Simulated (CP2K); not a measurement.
A run of CP2K 2026.2 is set up as follows.

v_scf.inp

```
&GLOBAL
  PROJECT v_scf
  RUN_TYPE ENERGY_FORCE
  PRINT_LEVEL LOW
&END GLOBAL
&FORCE_EVAL
  METHOD QS
  STRESS_TENSOR ANALYTICAL
  &DFT
    BASIS_SET_FILE_NAME BASIS_MOLOPT_UZH
    POTENTIAL_FILE_NAME POTENTIAL_UZH
    UKS T
    MULTIPLICITY 3
    &MGRID
      CUTOFF 450
      REL_CUTOFF 60
      NGRIDS 5
    &END MGRID
    &QS
      METHOD GPW
      EPS_DEFAULT 1.0E-10
    &END QS
    &KPOINTS
      SCHEME MONKHORST-PACK 5 9 10
      GAMMA_CENTERED T
      SYMMETRY T
      SYMMETRY_BACKEND SPGLIB
    &END KPOINTS
    &SCF
      SCF_GUESS ATOMIC
      EPS_SCF 1.0E-6
      MAX_SCF 150
      ADDED_MOS 16 18
      CHOLESKY OFF
      EPS_EIGVAL 1.0E-7
      &DIAGONALIZATION ON
        ALGORITHM STANDARD
      &END DIAGONALIZATION
      &MIXING ON
        METHOD PULAY_MIXING
        ALPHA 0.4
        BETA 1.5
        NBUFFER 6
      &END MIXING
      &SMEAR ON
        METHOD FERMI_DIRAC
        ELECTRONIC_TEMPERATURE 580.23
      &END SMEAR
    &END SCF
    &XC
      &XC_FUNCTIONAL
        &PBE
          PARAMETRIZATION PBESOL
        &END PBE
      &END XC_FUNCTIONAL
    &END XC
    &PRINT
      &KPOINTS ON
      &END KPOINTS
      &MULLIKEN ON
      &END MULLIKEN
      &MO ON
        ENERGIES T
        OCCUPATION_NUMBERS T
        &EACH
          QS_SCF 0
        &END EACH
        ADD_LAST NUMERIC
      &END MO
    &END PRINT
  &END DFT
  &SUBSYS
    &CELL
      ABC 5.4064013421 2.6702597222 2.4051259071
      ALPHA_BETA_GAMMA 113.7495457610 107.4254353573 104.7890767988
      PERIODIC XYZ
    &END CELL
    &COORD
      V1  0.0000000000 0.0000000000 0.0000000000
      V2  2.7032006710 0.0000000000 0.0000000000
    &END COORD
    &KIND V1
      ELEMENT V
      BASIS_SET DZVP-MOLOPT-PBE-GTH-q13
      POTENTIAL GTH-PBE-q13
      MAGNETIZATION 2.0
    &END KIND
    &KIND V2
      ELEMENT V
      BASIS_SET DZVP-MOLOPT-PBE-GTH-q13
      POTENTIAL GTH-PBE-q13
      MAGNETIZATION -1.0
    &END KIND
    &PRINT
      &ATOMIC_COORDINATES ON
      &END ATOMIC_COORDINATES
      &CELL ON
      &END CELL
    &END PRINT
  &END SUBSYS
  &PRINT
    &FORCES ON
    &END FORCES
    &STRESS_TENSOR ON
    &END STRESS_TENSOR
  &END PRINT
&END FORCE_EVAL
```

Potentials or basis: POTENTIAL_UZH V GTH-PBE-q13; DZVP-MOLOPT-PBE-GTH basis.

Launch:

```console
$ OMP_NUM_THREADS=1 cp2k.psmp -i v_scf.inp -o v_scf.out
```

Q: Estimate the pressure.

A: -6.7 GPa.

Stress tensor (GPa, compression positive):
```
-9.08 -7.11 -4.11
-7.11 -7.87  1.54
-4.11  1.54 -3.24
```

Caveat: the potentials were made for another functional, which shifts forces and pressure; the basis of atomic orbitals isn't converged, which shifts pressures, moduli and gaps.

Cost: the PBEsol single point behind this (2 atoms in its input) took 9.4 min on one thread of Intel Xeon Platinum 8488C (Sapphire Rapids). The host was shared with other jobs.
